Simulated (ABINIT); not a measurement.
# ScGa3 (Pm-3m) in ABINIT: further runs

Aim: see how the results for ScGa3 move with the level of theory and the settings. Levels: PBEsol, r2SCAN. Tasks: single point.

Program: ABINIT 10.8.3 (patched build). These are calculated values, not measurements. Logs are shortened: lines on timing, memory, paths and dates and some standing lists are left out, and cuts for length are marked. The log counts tension as positive stress, the text compression.

## 1. The structure

The structure is cubic, space group Pm-3m (No. 221). Conventional cell: a = 4.095 Å, b = 4.095 Å, c = 4.095 Å, α = 90.00°, β = 90.00°, γ = 90.00°. Ga (site symmetry 4/mmm) is surrounded by 8 Ga at 2.90 Å and 4 Sc at 2.90 Å. Around Sc (site symmetry m-3m) lie 12 Ga at 2.90 Å.

## 2. Single point, PBEsol

Input file run.abi:

```
# Pseudopotentials
pp_dirpath "./"
pseudos "Ga.GGA_PBE-JTH.xml, Sc.GGA_PBE-JTH.xml"

# Structure
acell 3*1.0
rprim
     7.7384284803     0.0000000000     0.0000000000
     0.0000000000     7.7384284803     0.0000000000
     0.0000000000     0.0000000000     7.7384284803
ntypat 2
znucl 31 21
natom 4
typat 1 1 1 2
xred
     0.5000000000     0.5000000000     0.0000000000
     0.5000000000     0.0000000000     0.5000000000
     0.0000000000     0.5000000000     0.5000000000
     0.0000000000     0.0000000000     0.0000000000

# Plane-wave basis
ecut 462.593566 eV
pawecutdg 34.0

# k points
kptopt 1
ngkpt 3 3 3
nshiftk 1
shiftk 0.0 0.0 0.0

# Exchange and correlation
ixc -116133

# Bands and occupations
nband 30
occopt 3
tsmear 0.05 eV

# SCF cycle
nstep 100
tolvrs 1.0e-9

# Output
iomode 3
prtwf 0
prtden 0
prteig 0
prtebands 0
prtvol 2
```

Potentials or basis: JTH PAW PBE v2.0.

Launch:

```
> abinit run.abi > log 2>&1
```

run.abo:

```text
.Version 10.8.3 of ABINIT
 Symmetries : space group Pm -3 m (#221); Bravais cP (primitive cubic)
================================================================================
 Values of the parameters that define the memory need of the present run
     intxc =       0    ionmov =       0      iscf =      17    lmnmax =      18
     lnmax =       6     mgfft =      30  mpssoang =       3    mqgrid =    3001
     natom =       4  nloc_mem =       2    nspden =       1   nspinor =       1
    nsppol =       1      nsym =      48    n1xccc =       1    ntypat =       2
    occopt =       3   xclevel =       2
       mpw =        1568          nfft =       27000          nkpt =           4
 PAW method is used; the additional fine FFT grid is defined by:
   mgfftf=        45    nfftf =     91125
================================================================================
================================================================================

--------------------------------------------------------------------------------
------------- Echo of variables that govern the present computation ------------
--------------------------------------------------------------------------------
 -outvars: echo values of preprocessed input variables --------
            acell      1.0000000000E+00  1.0000000000E+00  1.0000000000E+00 Bohr
              amu      6.97230000E+01  4.49559100E+01
             ecut      1.70000000E+01 Hartree
              ixc     -116133
         kptrlatt        3    0    0      0    3    0      0    0    3
          kptrlen      2.32152854E+01
            natom           4
            nband          30
            ngfft          30      30      30
          ngfftdg          45      45      45
             nkpt           4
            nstep         100
             nsym          48
           ntypat           2
           occopt           3
        pawecutdg      3.40000000E+01 Hartree
         pawxcdev           0
           prtden           0
        prtebands           0
           prteig           0
           prtvol           2
            prtwf           0
            rprim      7.7384284803E+00  0.0000000000E+00  0.0000000000E+00
                       0.0000000000E+00  7.7384284803E+00  0.0000000000E+00
                       0.0000000000E+00  0.0000000000E+00  7.7384284803E+00
          spgroup         221
           tolvrs      1.00000000E-09
           tsmear      1.83746611E-03 Hartree
            typat      1  1  1  2
           useylm           1
           xangst      2.0474999986E+00  2.0474999986E+00  0.0000000000E+00
                       2.0474999986E+00  0.0000000000E+00  2.0474999986E+00
                       0.0000000000E+00  2.0474999986E+00  2.0474999986E+00
                       0.0000000000E+00  0.0000000000E+00  0.0000000000E+00
            xcart      3.8692142401E+00  3.8692142401E+00  0.0000000000E+00
                       3.8692142401E+00  0.0000000000E+00  3.8692142401E+00
                       0.0000000000E+00  3.8692142401E+00  3.8692142401E+00
                       0.0000000000E+00  0.0000000000E+00  0.0000000000E+00
             xred      5.0000000000E-01  5.0000000000E-01  0.0000000000E+00
                       5.0000000000E-01  0.0000000000E+00  5.0000000000E-01
                       0.0000000000E+00  5.0000000000E-01  5.0000000000E-01
                       0.0000000000E+00  0.0000000000E+00  0.0000000000E+00
            znucl       31.00000   21.00000

================================================================================

 chkinp: Checking input parameters for consistency.

================================================================================
== DATASET  1 ==================================================================

--- !DatasetInfo
iteration_state: {dtset: 1, }
dimensions: {natom: 4, nkpt: 4, mband: 30, nsppol: 1, nspinor: 1, nspden: 1, mpw: 1568, }
cutoff_energies: {ecut:  17.0, pawecutdg:  34.0, }
electrons: {nelect:   5.00000000E+01, charge:   0.00000000E+00, occopt:   3.00000000E+00, tsmear:   1.83746611E-03, }
meta: {optdriver: 0, ionmov: 0, optcell: 0, iscf: 17, paral_kgb: 0, }
...

[... 141 lines left out ...]
    4       0.000000000000      0.000000000000      0.000000000000

 cartesian coordinates (angstrom) at end:
    1      2.04749999859970     2.04749999859970     0.00000000000000
    2      2.04749999859970     0.00000000000000     2.04749999859970
    3      0.00000000000000     2.04749999859970     2.04749999859970
    4      0.00000000000000     0.00000000000000     0.00000000000000

 cartesian forces (hartree/bohr) at end:
    1     -0.00000000000000    -0.00000000000000    -0.00000000000000
    2     -0.00000000000000    -0.00000000000000    -0.00000000000000
    3     -0.00000000000000    -0.00000000000000    -0.00000000000000
    4     -0.00000000000000    -0.00000000000000    -0.00000000000000
 frms,max,avg= 0.0000000E+00 0.0000000E+00   0.000E+00  0.000E+00  0.000E+00 h/b

 cartesian forces (eV/Angstrom) at end:
    1     -0.00000000000000    -0.00000000000000    -0.00000000000000
    2     -0.00000000000000    -0.00000000000000    -0.00000000000000
    3     -0.00000000000000    -0.00000000000000    -0.00000000000000
    4     -0.00000000000000    -0.00000000000000    -0.00000000000000
 frms,max,avg= 0.0000000E+00 0.0000000E+00   0.000E+00  0.000E+00  0.000E+00 e/A
 length scales=  1.000000000000  1.000000000000  1.000000000000 bohr
              =  0.529177210544  0.529177210544  0.529177210544 angstroms
 Fermi (or HOMO) energy (hartree) =   0.27411   Average Vxc (hartree)=  -0.38781
 Eigenvalues (hartree) for nkpt=   4  k points:
 kpt#   1, nband= 30, wtk=  0.03704, kpt=  0.0000  0.0000  0.0000 (reduced coord)
  -1.52849   -0.74847   -0.74847   -0.74847   -0.28237   -0.28157   -0.28157   -0.28157
  -0.27734   -0.27734   -0.27214   -0.27214   -0.27214   -0.26944   -0.26944   -0.26581
  -0.26478   -0.26478   -0.26478   -0.13018    0.15524    0.15524    0.20027    0.20027
   0.20027    0.33794    0.33794    0.33794    0.38378    0.40266
      occupation numbers for kpt#   1
   2.00000    2.00000    2.00000    2.00000    2.00000    2.00000    2.00000    2.00000
   2.00000    2.00000    2.00000    2.00000    2.00000    2.00000    2.00000    2.00000
   2.00000    2.00000    2.00000    2.00000    2.00000    2.00000    2.00000    2.00000
   2.00000    0.00000    0.00000    0.00000    0.00000    0.00000
 kpt#   2, nband= 30, wtk=  0.22222, kpt=  0.3333  0.0000  0.0000 (reduced coord)
  -1.52846   -0.74940   -0.74844   -0.74844   -0.28074   -0.27949   -0.27797   -0.27797
  -0.27636   -0.27463   -0.27291   -0.27205   -0.27205   -0.27167   -0.26945   -0.26897
  -0.26897   -0.26772   -0.26478   -0.09311    0.02294    0.18690    0.20915    0.20915
   0.28254    0.29597    0.32398    0.32398    0.34092    0.39708
      occupation numbers for kpt#   2
   2.00000    2.00000    2.00000    2.00000    2.00000    2.00000    2.00000    2.00000
[... 8 lines left out ...]
      occupation numbers for kpt#   3
   2.00000    2.00000    2.00000    2.00000    2.00000    2.00000    2.00000    2.00000
   2.00000    2.00000    2.00000    2.00000    2.00000    2.00000    2.00000    2.00000
   2.00000    2.00000    2.00000    2.00000    2.00000    2.00000    2.00000    2.00000
   1.62793    0.02863    0.00000    0.00000    0.00000    0.00000
 kpt#   4, nband= 30, wtk=  0.29630, kpt=  0.3333  0.3333  0.3333 (reduced coord)
  -1.52839   -0.74921   -0.74913   -0.74913   -0.27930   -0.27735   -0.27735   -0.27696
  -0.27535   -0.27535   -0.27399   -0.27348   -0.27131   -0.27131   -0.27077   -0.27077
  -0.26838   -0.26838   -0.26564   -0.02452    0.06959    0.06959    0.12959    0.19309
   0.19309    0.24013    0.36594    0.36594    0.38014    0.40098
      occupation numbers for kpt#   4
   2.00000    2.00000    2.00000    2.00000    2.00000    2.00000    2.00000    2.00000
   2.00000    2.00000    2.00000    2.00000    2.00000    2.00000    2.00000    2.00000
   2.00000    2.00000    2.00000    2.00000    2.00000    2.00000    2.00000    2.00000
   2.00000    2.00000    0.00000    0.00000    0.00000    0.00000
 Total charge density [el/Bohr^3]
)     Maximum=    2.8803E+00  at reduced coord.    0.0000    0.5111    0.5111
)Next maximum=    2.8803E+00  at reduced coord.    0.0000    0.4889    0.5111
)     Minimum=    1.0869E-02  at reduced coord.    0.4889    0.4889    0.4889
)Next minimum=    1.0869E-02  at reduced coord.    0.5111    0.4889    0.4889
   Integrated=    5.0000E+01

--- !EnergyTerms
iteration_state     : {dtset: 1, }
comment             : Components of total free energy in Hartree
kinetic             :  2.14210019027792E+01
hartree             :  7.09750055722077E+01
xc                  : -8.06692865304859E+00
Ewald energy        : -1.85586978769466E+02
psp_core            :  9.33741658004141E+00
local_psp           : -2.00092149833361E+02
PAW spherical_terms :  7.79176600432166E+00
internal            : -2.84220867196525E+02
'-kT*entropy'       : -9.53355493705751E-04
total_energy        : -2.84221820552019E+02
total_energy_eV     : -7.73406973857688E+03
...

--- !EnergyTermsDC
iteration_state     : {dtset: 1, }
comment             : '"Double-counting" decomposition of free energy'
band_energy         : -1.43180195244464E+01
Ewald energy        : -1.85586978769466E+02
psp_core            :  9.33741658004141E+00
xc_dc               : -6.88642979691035E+01
PAW spherical_terms : -2.47889758978247E+01
internal            : -2.84220855580799E+02
'-kT*entropy'       : -9.53355493705751E-04
total_energy_dc     : -2.84221808936293E+02
total_energy_dc_eV  : -7.73406942249688E+03
...

--- !EnergyTermsWithPAWCore
iteration_state     : {dtset: 1, }
comment             : 'Components of total free energy, including PAW core contributions'
Total energy        : -6.59114492945669E+03
Total energy DC     : -6.59114491784096E+03
Total energy (eV)   : -1.79354190478685E+05
Total energy DC (eV): -1.79354190162605E+05
...

 Cartesian components of stress tensor (hartree/bohr^3)
  sigma(1 1)=  1.26539848E-04  sigma(3 2)=  0.00000000E+00
  sigma(2 2)=  1.26539848E-04  sigma(3 1)=  0.00000000E+00
  sigma(3 3)=  1.26539848E-04  sigma(2 1)=  0.00000000E+00

-Cartesian components of stress tensor (GPa)         [Pressure= -3.7229E+00 GPa]
- sigma(1 1)=  3.72293086E+00  sigma(3 2)=  0.00000000E+00
- sigma(2 2)=  3.72293086E+00  sigma(3 1)=  0.00000000E+00
- sigma(3 3)=  3.72293086E+00  sigma(2 1)=  0.00000000E+00

== END DATASET(S) ==============================================================
================================================================================

 -outvars: echo values of variables after computation  --------
            acell      1.0000000000E+00  1.0000000000E+00  1.0000000000E+00 Bohr
           etotal     -2.8422180894E+02
            fcart     -0.0000000000E+00 -0.0000000000E+00 -0.0000000000E+00
                      -0.0000000000E+00 -0.0000000000E+00 -0.0000000000E+00
                      -0.0000000000E+00 -0.0000000000E+00 -0.0000000000E+00
                      -0.0000000000E+00 -0.0000000000E+00 -0.0000000000E+00
            rprim      7.7384284803E+00  0.0000000000E+00  0.0000000000E+00
                       0.0000000000E+00  7.7384284803E+00  0.0000000000E+00
                       0.0000000000E+00  0.0000000000E+00  7.7384284803E+00
           strten      1.2653984786E-04  1.2653984786E-04  1.2653984786E-04
                       0.0000000000E+00  0.0000000000E+00  0.0000000000E+00
           xangst      2.0474999986E+00  2.0474999986E+00  0.0000000000E+00
                       2.0474999986E+00  0.0000000000E+00  2.0474999986E+00
                       0.0000000000E+00  2.0474999986E+00  2.0474999986E+00
                       0.0000000000E+00  0.0000000000E+00  0.0000000000E+00
             xred      5.0000000000E-01  5.0000000000E-01  0.0000000000E+00
                       5.0000000000E-01  0.0000000000E+00  5.0000000000E-01
                       0.0000000000E+00  5.0000000000E-01  5.0000000000E-01
                       0.0000000000E+00  0.0000000000E+00  0.0000000000E+00
 Calculation completed.
```

It took 17 s on 1 thread of Arm Neoverse V2, shared host; peak memory 0.11 GiB.

What came out:

| Item | Value |
| --- | --- |
| Free energy | -7734.0694 eV |
| Pressure | -3.7 GPa |
| Band gap on the k mesh | none (metal or under the smearing width) |
| Valence electrons inside the program's atomic spheres | Ga 11.04; Sc 9.26 |

Caveat: the k mesh is coarse (spacing up to 0.51 Å⁻¹), so the values aren't converged; the PAW data sets were made with another functional, which shifts forces and pressure a little.

## 3. Single point, r2SCAN

Input file run.abi:

```
# Pseudopotentials
pp_dirpath "./"
pseudos "Ga.GGA_PBE-JTH.xml, Sc.GGA_PBE-JTH.xml"

# Structure
acell 4.095 4.095 4.095 Angstrom
rprim
     1.0000000000     0.0000000000     0.0000000000
     0.0000000000     1.0000000000     0.0000000000
     0.0000000000     0.0000000000     1.0000000000
ntypat 2
znucl 31 21
natom 4
typat 1 1 1 2
xred
     0.5000000000     0.5000000000     0.0000000000
     0.5000000000     0.0000000000     0.5000000000
     0.0000000000     0.5000000000     0.5000000000
     0.0000000000     0.0000000000     0.0000000000

# Plane-wave basis
ecut 20.0
pawecutdg 40.0

# k points
kptopt 1
ngkpt 3 3 3
nshiftk 1
shiftk 0.0 0.0 0.0

# Exchange and correlation
ixc -497498
usekden 1
pawxcdev 0

# Bands and occupations
nband 30
occopt 3
tsmear 0.00183747

# SCF cycle
nstep 100
tolvrs 1.0e-7

# Output
iomode 3
prtwf 0
prtden 0
prteig 0
prtebands 0
enunit 2
prtvol 2
```

Potentials or basis: JTH PAW PBE v2.0.

Launch:

```
> abinit run.abi > log 2>&1
```

It took 34 s on 1 thread of Arm Neoverse V2, shared host; peak memory 0.16 GiB.

Results (log left out):

- Free energy: -7083.4036 eV
- Pressure: -1.9 GPa
- Band gap on the k mesh: none (metal or under the smearing width)
- Valence electrons inside the program's atomic spheres: Ga 11.04; Sc 9.22

Levels at points of the mesh, in eV from the Fermi level:
| k point | band 22 | band 23 | band 24 | band 25 | band 26 | band 27 | band 28 | band 29 |
| --- | --- | --- | --- | --- | --- | --- | --- | --- |
| (0.00, 0.00, 0.00) | -3.25 | -2.24 | -2.24 | -2.24 | 1.87 | 1.87 | 1.87 | 3.47 |

Caveat: the k mesh is coarse (spacing up to 0.51 Å⁻¹), so the values aren't converged; totals of a meta-GGA on PAW files have another zero than those of a GGA; the PAW data sets were made with another functional, which shifts forces and pressure a little.
